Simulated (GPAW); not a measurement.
# Zr (P6_3/mmc) in GPAW: a series of runs

One crystal, Zr, is run at these levels: RPBE+D3(BJ), PBEsol+D4, PBE+D4, BLYP, PBE; tasks: relaxation of cell and atoms, single point.

Program: GPAW 26.7.0. These are calculated values, not measurements. Logs are shortened: lines on timing, memory, paths and dates and some standing lists are left out, and cuts for length are marked. The log counts tension as positive stress, the text compression.

## (1) The crystal as given

The structure is hexagonal, space group P6_3/mmc (No. 194). Conventional cell: a = 3.232 Å, b = 3.232 Å, c = 5.147 Å, α = 90.00°, β = 90.00°, γ = 120.00°. Zr (site symmetry -6m2) is surrounded by 12 Zr at 3.18 to 3.23 Å.

## (2) Relaxation of cell and atoms, RPBE+D3(BJ), target pressure 10 GPa, at which the enthalpy is minimised

File run.py:

```python
from ase.calculators.mixing import SumCalculator
from ase.filters import FrechetCellFilter
from ase.io import read, write
from ase.optimize import BFGS
from ase.units import GPa
from dftd3.ase import DFTD3
from gpaw import GPAW, PW

atoms = read('Zr.cif')

calc = GPAW(mode=PW(600),
            xc='RPBE',
            kpts={'size': (7, 7, 4), 'gamma': True},
            occupations={'name': 'fermi-dirac', 'width': 0.05},
            nbands=24,
            convergence={'density': 1e-05, 'energy': 1e-05},
            maxiter=150,
            txt='gpaw.txt')
atoms.calc = SumCalculator([calc, DFTD3(method='rpbe', damping='d3bj')])
opt = BFGS(FrechetCellFilter(atoms, scalar_pressure=10 * GPa), trajectory='relax.traj', logfile='-')
done = opt.run(fmax=0.05, steps=40)
calc.write('gs.gpw')
write('result.traj', atoms)
print('Converged:', done)
print('Cell:', atoms.cell.cellpar().round(4))
print('Volume:', round(atoms.get_volume(), 4))
print(atoms.get_scaled_positions().round(5))
```

File Zr.cif:

```cif
data_Zr
_cell_length_a 3.23200000
_cell_length_b 3.23200000
_cell_length_c 5.14700000
_cell_angle_alpha 90.00000000
_cell_angle_beta 90.00000000
_cell_angle_gamma 120.00000000
_space_group_name_H-M_alt 'P6_3/mmc'
_space_group_name_Hall '-P 6c 2c'
_space_group_IT_number 194
loop_
_space_group_symop_operation_xyz
'x,y,z'
'-x,-y,-z'
'x-y,x,z+1/2'
'-x+y,-x,-z+1/2'
'-y,x-y,z'
'y,-x+y,-z'
'-x,-y,z+1/2'
'x,y,-z+1/2'
'-x+y,-x,z'
'x-y,x,-z'
'y,-x+y,z+1/2'
'-y,x-y,-z+1/2'
'-y,-x,-z+1/2'
'y,x,z+1/2'
'-x,-x+y,-z'
'x,x-y,z'
'-x+y,y,-z+1/2'
'x-y,-y,z+1/2'
'y,x,-z'
'-y,-x,z'
'x,x-y,-z+1/2'
'-x,-x+y,z+1/2'
'x-y,-y,-z'
'-x+y,y,z'
loop_
_atom_site_label
_atom_site_type_symbol
_atom_site_symmetry_multiplicity
_atom_site_Wyckoff_symbol
_atom_site_fract_x
_atom_site_fract_y
_atom_site_fract_z
_atom_site_occupancy
Zr1 Zr 2 c 0.6666666667 0.3333333333 0.7500000000 1
```

Potentials or basis: the program's PAW data sets (release 1.2.1) made for this functional, pw.

Run with:

```
> OMP_NUM_THREADS=1 python run.py
```

gpaw.txt:

```text
__  _  _
 | _ |_)|_||  |
 |__||  | ||/\| - 26.7.0

Input parameters:
  mode=PW(ecut=600.0),
  convergence={'density': 1e-05, 'energy': 1e-05},
  kpts=MonkhorstPack(size=(7, 7, 4), gamma=True),
  maxiter=150,
  nbands=24,
  occupations=Occupations(name='fermi-dirac', width=0.05),
  xc=XC(name='RPBE')

Diagonalizing LCAO Hamiltonian
Converting LCAO to pw mode

           Zr

        Zr

Atoms  # Å, Bohr magnetons
|   | symbol |         x |        y |        z |    initial magnetic moments |
|---|--------|-----------|----------|----------|-----------------------------|
| 0 |     Zr |  1.616000 | 0.932998 | 3.860250 | ( 0.0000,  0.0000,  0.0000) |
| 1 |     Zr | -0.000000 | 1.865996 | 1.286750 | ( 0.0000,  0.0000,  0.0000) |

Unit cell  # Å
| periodic |         x |        y |        z |  lengths |     angles |
|----------|-----------|----------|----------|----------|------------|
|      yes |  3.232000 | 0.000000 | 0.000000 | 3.232000 |  90.000000 |
|      yes | -1.616000 | 2.798994 | 0.000000 | 3.232000 |  90.000000 |
|      yes |  0.000000 | 0.000000 | 5.147000 | 5.147000 | 120.000000 |

Number of symmetries: 12
Symmetry operations  # r_c * U_cc + t_c -> r_c
|    | kind |            matrix            |
|----|------|------------------------------|
|  0 |  σ   |  1, 1, 0,  0,-1, 0,  0, 0, 1 |
|  1 |  S6  |  1, 1, 0, -1, 0, 0,  0, 0,-1 |
|  2 |  E   |  1, 0, 0,  0, 1, 0,  0, 0, 1 |
|  3 |  C2  |  1, 0, 0, -1,-1, 0,  0, 0,-1 |
|  4 |  C2  |  0, 1, 0,  1, 0, 0,  0, 0,-1 |
|  5 |  C3  |  0, 1, 0, -1,-1, 0,  0, 0, 1 |
|  6 |  S6  |  0,-1, 0,  1, 1, 0,  0, 0,-1 |
|  7 |  σ   |  0,-1, 0, -1, 0, 0,  0, 0, 1 |
|  8 |  σ   | -1, 0, 0,  1, 1, 0,  0, 0, 1 |
|  9 |  i   | -1, 0, 0,  0,-1, 0,  0, 0,-1 |
| 10 |  C3  | -1,-1, 0,  1, 0, 0,  0, 0, 1 |
| 11 |  C2  | -1,-1, 0,  0, 1, 0,  0, 0,-1 |

BZ-sampling:
  Number of BZ points: 196
  Number of IBZ points: 28

  Monkhorst-Pack size: [7, 7, 4]
  Monkhorst-Pack shift: [0.0, 0.0, 0.125]

K-points  # in reciprocal-cell coordinates
|     |                                coordinates |     weight |
|-----|--------------------------------------------|------------|
|   0 | (  0.00000000,   0.00000000,   0.00000000) | 0.00510204 |
|   1 | (  0.00000000,   0.00000000,   0.25000000) | 0.01020408 |
|   2 | (  0.00000000,   0.00000000,   0.50000000) | 0.00510204 |
|   3 | (  0.14285714,   0.00000000,  -0.25000000) | 0.03061224 |
|   4 | (  0.14285714,   0.00000000,   0.00000000) | 0.03061224 |
|   5 | (  0.14285714,   0.00000000,   0.25000000) | 0.03061224 |
|   6 | (  0.14285714,   0.00000000,   0.50000000) | 0.03061224 |
|   7 | (  0.28571429,  -0.14285714,   0.00000000) | 0.03061224 |
|   8 | (  0.28571429,  -0.14285714,   0.25000000) | 0.06122449 |
|   9 | (  0.28571429,  -0.14285714,   0.50000000) | 0.03061224 |
| ... |                                            |            |
|  27 | (  0.42857143,   0.42857143,   0.50000000) | 0.03061224 |

Plane wave coefficients: 1575
Cutoff: 600.0 eV
[... 754 lines left out ...]
Fermi level: 14.356
Eigenvalues  # (at kpt = [0.000, 0.000, 0.000])
| band index |      eig [eV] | occ [0-2] |
|------------|---------------|-----------|
|          0 |       -34.241 |     2.000 |
|        ... |               |           |
|          2 |       -13.645 |     2.000 |
|          3 |       -11.200 |     2.000 |
|          4 |       -11.200 |     2.000 |
|          5 |       -10.835 |     2.000 |
|          6 |       -10.835 |     2.000 |
|          7 |       -10.808 |     2.000 |
[... 8 lines left out ...]
|         16 |        17.142 |     0.000 |
|         17 |        17.508 |     0.000 |
|        ... |               |           |
|         23 |        31.334 |     0.000 |

No gap
No difference between direct/indirect transitions

Stress tensor  # eV/Ang^3
|         x |         y |         z |
|-----------|-----------|-----------|
| -0.366712 |  0.000000 |  0.000000 |
|  0.000000 | -0.366712 | -0.000000 |
| -0.000000 | -0.000000 | -0.412536 |

Forces  # eV/Ang
|        x |       y |        z |
|----------|---------|----------|
| -0.00000 | 0.00000 | -0.00035 |  # Zr   0
|  0.00000 | 0.00000 |  0.00035 |  # Zr   1

Interpolating wave functions to new cell

          Zr

        Zr

Atoms  # Å, Bohr magnetons
|   | symbol |         x |        y |        z |    initial magnetic moments |
|---|--------|-----------|----------|----------|-----------------------------|
| 0 |     Zr |  1.426087 | 0.823352 | 3.462905 | ( 0.0000,  0.0000,  0.0000) |
| 1 |     Zr | -0.000000 | 1.646703 | 1.154306 | ( 0.0000,  0.0000,  0.0000) |

Unit cell  # Å
| periodic |         x |         y |         z |  lengths |     angles |
|----------|-----------|-----------|-----------|----------|------------|
|      yes |  2.852174 |  0.000000 |  0.000000 | 2.852174 |  90.000000 |
|      yes | -1.426087 |  2.470055 | -0.000000 | 2.852174 |  90.000000 |
|      yes | -0.000000 | -0.000000 |  4.617211 | 4.617211 | 120.000000 |

Number of symmetries: 12
Symmetry operations  # r_c * U_cc + t_c -> r_c
|    | kind |            matrix            |
|----|------|------------------------------|
|  0 |  σ   |  1, 1, 0,  0,-1, 0,  0, 0, 1 |
|  1 |  S6  |  1, 1, 0, -1, 0, 0,  0, 0,-1 |
|  2 |  E   |  1, 0, 0,  0, 1, 0,  0, 0, 1 |
|  3 |  C2  |  1, 0, 0, -1,-1, 0,  0, 0,-1 |
|  4 |  C2  |  0, 1, 0,  1, 0, 0,  0, 0,-1 |
|  5 |  C3  |  0, 1, 0, -1,-1, 0,  0, 0, 1 |
|  6 |  S6  |  0,-1, 0,  1, 1, 0,  0, 0,-1 |
|  7 |  σ   |  0,-1, 0, -1, 0, 0,  0, 0, 1 |
|  8 |  σ   | -1, 0, 0,  1, 1, 0,  0, 0, 1 |
|  9 |  i   | -1, 0, 0,  0,-1, 0,  0, 0,-1 |
| 10 |  C3  | -1,-1, 0,  1, 0, 0,  0, 0, 1 |
| 11 |  C2  | -1,-1, 0,  0, 1, 0,  0, 0,-1 |

BZ-sampling:
  Number of BZ points: 196
  Number of IBZ points: 28

  Monkhorst-Pack size: [7, 7, 4]
  Monkhorst-Pack shift: [0.0, 0.0, 0.125]
[... 344 lines left out ...]
Fermi level: 14.339
Eigenvalues  # (at kpt = [0.000, 0.000, 0.000])
| band index |      eig [eV] | occ [0-2] |
|------------|---------------|-----------|
|          0 |       -34.148 |     2.000 |
|        ... |               |           |
|          2 |       -13.478 |     2.000 |
|          3 |       -10.951 |     2.000 |
|          4 |       -10.951 |     2.000 |
|          5 |       -10.798 |     2.000 |
|          6 |       -10.654 |     2.000 |
|          7 |       -10.654 |     2.000 |
[... 8 lines left out ...]
|         16 |        17.714 |     0.000 |
|         17 |        17.714 |     0.000 |
|        ... |               |           |
|         23 |        30.812 |     0.000 |

No gap
No difference between direct/indirect transitions

Stress tensor  # eV/Ang^3
|         x |         y |         z |
|-----------|-----------|-----------|
| -0.386082 |  0.000000 |  0.000000 |
|  0.000000 | -0.386082 | -0.000000 |
|  0.000000 | -0.000000 | -0.398575 |

Forces  # eV/Ang
|        x |        y |        z |
|----------|----------|----------|
|  0.00000 | -0.00000 | -0.00025 |  # Zr   0
| -0.00000 |  0.00000 |  0.00025 |  # Zr   1

# Writing to gs.gpw (mode='')
```

Wall time 70 s (1 thread of Arm Neoverse V2, shared host); peak memory 0.21 GiB.

Results:

```
Free energy                                            : -22.5222 eV
Relaxed volume                                         : 16.17 Å³/atom
Relaxed cell                                           : a = 2.812 Å, b = 2.812 Å, c = 4.723 Å, α = 90.00°, β = 90.00°, γ = 120.00°
Space group after relaxing (to 0.05 Å)                 : P6_3/mmc (No. 194)
Energy change on relaxing (the enthalpy is what falls) : -635.2 meV/atom
Ionic steps                                            : 6
Pressure after relaxing                                : 10.0 GPa
Band gap on the k mesh                                 : none (metal or under the smearing width)
Dispersion energy per atom                             : -5.393 eV
```

Stress tensor (GPa, compression positive):
```
 9.80  0.00  0.00
 0.00  9.80  0.00
 0.00  0.00 10.37
```

The path:
```
step  energy change (eV)  largest force (eV/Å)  pressure (GPa)  volume (Å³)
   1              0.0000                0.0000          -28.66        46.56
   2             -0.8141                0.0000          -20.18        41.28
   3             -1.1699                0.0001           15.68        31.49
   4             -1.2589                0.0003            9.21        32.54
   5             -1.2654                0.0002            9.22        32.53
   6             -1.2703                0.0003            9.99        32.34
```

Final structure:
```
CELL_PARAMETERS angstrom
2.81182 0.00000 0.00000
-1.40591 2.43511 0.00000
0.00000 0.00000 4.72267
ATOMIC_POSITIONS crystal
Zr 0.66667 0.33333 0.75000
Zr 0.33333 0.66667 0.25000
```

Caveat: the real-space grid changes only in steps as the cell moves; the volume moved by over 15 % at a fixed basis, so the end points are rough; pairwise dispersion overbinds metals, which lowers pressure and volume.

## (3) Relaxation of cell and atoms, PBEsol+D4

File run.py:

```python
from ase.calculators.mixing import SumCalculator
from ase.filters import FrechetCellFilter
from ase.io import read, write
from ase.optimize import LBFGS
from dftd4.ase import DFTD4
from gpaw import GPAW, PW, setup_paths

setup_paths.insert(0, '.')

atoms = read('Zr.cif')

calc = GPAW(mode=PW(600),
            xc='PBEsol',
            kpts={'size': (7, 7, 4), 'gamma': True},
            occupations={'name': 'fermi-dirac', 'width': 0.05},
            nbands=24,
            convergence={'density': 1e-05, 'energy': 1e-05},
            maxiter=150,
            txt='gpaw.txt')
atoms.calc = SumCalculator([calc, DFTD4(method='pbesol')])
opt = LBFGS(FrechetCellFilter(atoms), trajectory='relax.traj', logfile='-')
done = opt.run(fmax=0.05, steps=60)
calc.write('gs.gpw')
write('result.traj', atoms)
print('Converged:', done)
print('Cell:', atoms.cell.cellpar().round(4))
print('Volume:', round(atoms.get_volume(), 4))
print(atoms.get_scaled_positions().round(5))
```

Zr.cif is that of step 2.

Potentials or basis: PAW data sets generated in the run's folder for this functional, pw.

Run with:

```
> gpaw-setup -f PBEsol Zr
> OMP_NUM_THREADS=1 python run.py
```

gpaw.txt:

```text
__  _  _
 | _ |_)|_||  |
 |__||  | ||/\| - 26.7.0

Input parameters:
  mode=PW(ecut=600.0),
  convergence={'density': 1e-05, 'energy': 1e-05},
  kpts=MonkhorstPack(size=(7, 7, 4), gamma=True),
  maxiter=150,
  nbands=24,
  occupations=Occupations(name='fermi-dirac', width=0.05),
  xc=XC(name='PBEsol')

Diagonalizing LCAO Hamiltonian
Converting LCAO to pw mode

           Zr

        Zr

Atoms  # Å, Bohr magnetons
|   | symbol |         x |        y |        z |    initial magnetic moments |
|---|--------|-----------|----------|----------|-----------------------------|
| 0 |     Zr |  1.616000 | 0.932998 | 3.860250 | ( 0.0000,  0.0000,  0.0000) |
| 1 |     Zr | -0.000000 | 1.865996 | 1.286750 | ( 0.0000,  0.0000,  0.0000) |

Unit cell  # Å
| periodic |         x |        y |        z |  lengths |     angles |
|----------|-----------|----------|----------|----------|------------|
|      yes |  3.232000 | 0.000000 | 0.000000 | 3.232000 |  90.000000 |
|      yes | -1.616000 | 2.798994 | 0.000000 | 3.232000 |  90.000000 |
|      yes |  0.000000 | 0.000000 | 5.147000 | 5.147000 | 120.000000 |

Number of symmetries: 12
Symmetry operations  # r_c * U_cc + t_c -> r_c
|    | kind |            matrix            |
|----|------|------------------------------|
|  0 |  σ   |  1, 1, 0,  0,-1, 0,  0, 0, 1 |
|  1 |  S6  |  1, 1, 0, -1, 0, 0,  0, 0,-1 |
|  2 |  E   |  1, 0, 0,  0, 1, 0,  0, 0, 1 |
|  3 |  C2  |  1, 0, 0, -1,-1, 0,  0, 0,-1 |
|  4 |  C2  |  0, 1, 0,  1, 0, 0,  0, 0,-1 |
|  5 |  C3  |  0, 1, 0, -1,-1, 0,  0, 0, 1 |
|  6 |  S6  |  0,-1, 0,  1, 1, 0,  0, 0,-1 |
|  7 |  σ   |  0,-1, 0, -1, 0, 0,  0, 0, 1 |
|  8 |  σ   | -1, 0, 0,  1, 1, 0,  0, 0, 1 |
[... 111 lines left out ...]
SCF iterations
|iter     | |      energy | eigst |  dens |
|---------|-|-------------|-------|-------|
|iter:   1| |  -16.172401 | +0.24 |       |
|iter:   2| |  -16.127951 | -1.49 | -1.29 |
|iter:   3| |  -15.882074 | -1.45 | -1.33 |
|iter:   4| |  -15.881545 | -2.67 | -1.94 |
|iter:   5| |  -15.882581 | -4.19 | -2.41 |
|iter:   6| |  -15.882591 | -5.65 | -3.63 |
|iter:   7| |  -15.882594c| -7.04 | -4.24 |
|iter:   8| |  -15.882594c| -7.54c| -5.02c|

Converged in 8 steps
Energy contributions relative to reference atoms: (reference = -195675.701761)

Energy contributions:
  Kinetic:           2.644544
  Coulomb:          -4.118984
  Zero:              0.721233
[... 210 lines left out ...]
  Kinetic:           3.868732
  Coulomb:          -5.003042
  Zero:              0.723350
  External:          0.000000
  Xc:              -15.471506
  Entropy:          -0.021706
  Spinorbit:         0.000000
  ----------------------------
  Free energy:     -15.904172
  Extrapolated:    -15.893319
[... 28 lines left out ...]
No gap
No difference between direct/indirect transitions

Stress tensor  # eV/Ang^3
|         x |         y |        z |
|-----------|-----------|----------|
|  0.013978 | -0.000000 | 0.000000 |
| -0.000000 |  0.013978 | 0.000000 |
|  0.000000 |  0.000000 | 0.015063 |

Forces  # eV/Ang
|        x |        y |        z |
|----------|----------|----------|
|  0.00000 |  0.00000 |  0.00000 |  # Zr   0
| -0.00000 | -0.00000 | -0.00000 |  # Zr   1

Interpolating wave functions to new cell

           Zr

        Zr

Atoms  # Å, Bohr magnetons
|   | symbol |         x |        y |        z |    initial magnetic moments |
|---|--------|-----------|----------|----------|-----------------------------|
| 0 |     Zr |  1.591227 | 0.918695 | 3.797908 | ( 0.0000,  0.0000,  0.0000) |
| 1 |     Zr | -0.000000 | 1.837391 | 1.265969 | ( 0.0000,  0.0000,  0.0000) |

Unit cell  # Å
| periodic |         x |         y |         z |  lengths |     angles |
|----------|-----------|-----------|-----------|----------|------------|
|      yes |  3.182454 |  0.000000 | -0.000000 | 3.182454 |  90.000000 |
|      yes | -1.591227 |  2.756086 |  0.000000 | 3.182454 |  90.000000 |
|      yes | -0.000000 | -0.000000 |  5.063878 | 5.063878 | 120.000000 |

Number of symmetries: 12
Symmetry operations  # r_c * U_cc + t_c -> r_c
|    | kind |            matrix            |
|----|------|------------------------------|
|  0 |  σ   |  1, 1, 0,  0,-1, 0,  0, 0, 1 |
|  1 |  S6  |  1, 1, 0, -1, 0, 0,  0, 0,-1 |
|  2 |  E   |  1, 0, 0,  0, 1, 0,  0, 0, 1 |
|  3 |  C2  |  1, 0, 0, -1,-1, 0,  0, 0,-1 |
|  4 |  C2  |  0, 1, 0,  1, 0, 0,  0, 0,-1 |
|  5 |  C3  |  0, 1, 0, -1,-1, 0,  0, 0, 1 |
|  6 |  S6  |  0,-1, 0,  1, 1, 0,  0, 0,-1 |
|  7 |  σ   |  0,-1, 0, -1, 0, 0,  0, 0, 1 |
|  8 |  σ   | -1, 0, 0,  1, 1, 0,  0, 0, 1 |
[... 111 lines left out ...]
SCF iterations
|iter     | |      energy | eigst |  dens |
|---------|-|-------------|-------|-------|
|iter:   1| |  -15.957873 | -0.62 |       |
|iter:   2| |  -15.946938 | -2.29 | -1.75 |
|iter:   3| |  -15.895838 | -2.28 | -1.79 |
|iter:   4| |  -15.897688 | -3.79 | -2.66 |
|iter:   5| |  -15.898693 | -4.43 | -2.93 |
|iter:   6| |  -15.898690 | -6.20 | -3.84 |
|iter:   7| |  -15.898690c| -7.68c| -4.35 |
|iter:   8| |  -15.898690c| -8.58c| -5.46c|

Converged in 8 steps
Energy contributions relative to reference atoms: (reference = -195675.701761)

Energy contributions:
  Kinetic:           7.015772
  Coulomb:          -7.253671
  Zero:              0.729809
  External:          0.000000
  Xc:              -16.379728
  Entropy:          -0.021746
  Spinorbit:         0.000000
  ----------------------------
  Free energy:     -15.909563
  Extrapolated:    -15.898690
[... 28 lines left out ...]
No gap
No difference between direct/indirect transitions

Stress tensor  # eV/Ang^3
|         x |         y |         z |
|-----------|-----------|-----------|
| -0.006210 |  0.000000 |  0.000000 |
|  0.000000 | -0.006210 |  0.000000 |
|  0.000000 |  0.000000 | -0.005777 |

Forces  # eV/Ang
|        x |        y |        z |
|----------|----------|----------|
|  0.00000 |  0.00000 |  0.00010 |  # Zr   0
| -0.00000 | -0.00000 | -0.00010 |  # Zr   1

# Writing to gs.gpw (mode='')
```

stdout:

```text
Step          Energy          fmax
LBFGS:    0      -16.122633        0.644646
LBFGS:    1      -16.136504        0.464135
LBFGS:    2      -16.149991        0.016083
Converged: True
Cell: [  3.1825   3.1825   5.0639  90.      90.     120.    ]
Volume: 44.4159
[[0.66667 0.33333 0.75   ]
 [0.33333 0.66667 0.25   ]]
```

It took 41 s on 1 thread of Arm Neoverse V2, shared host; peak memory 0.19 GiB.

Results:

- Free energy: -16.1609 eV
- Relaxed volume: 22.21 Å³/atom
- Relaxed cell: a = 3.182 Å, b = 3.182 Å, c = 5.064 Å, α = 90.00°, β = 90.00°, γ = 120.00°
- Space group after relaxing (to 0.05 Å): P6_3/mmc (No. 194)
- Energy gained by relaxing: 13.7 meV/atom
- Ionic steps: 3
- Pressure after relaxing: 0.1 GPa
- Band gap on the k mesh: none (metal or under the smearing width)
- Dispersion energy per atom: -0.126 eV

The path:
```tsv
step	energy change (eV)	largest force (eV/Å)	pressure (GPa)	volume (Å³)
1	0.0000	0.0000	-4.30	46.56
2	-0.0139	0.0000	-3.12	45.94
3	-0.0274	0.0001	0.09	44.42
```

Final structure:
```xyz
2
Lattice="3.1825 0.0000 0.0000 -1.5912 2.7561 0.0000 0.0000 0.0000 5.0639" Properties=species:S:1:pos:R:3 pbc="T T T"
Zr    1.5912    0.9187    3.7979
Zr    0.0000    1.8374    1.2660
```

Caveat: the real-space grid changes only in steps as the cell moves; pairwise dispersion overbinds metals, which lowers pressure and volume.

(Part 1 of 2 ends here.)
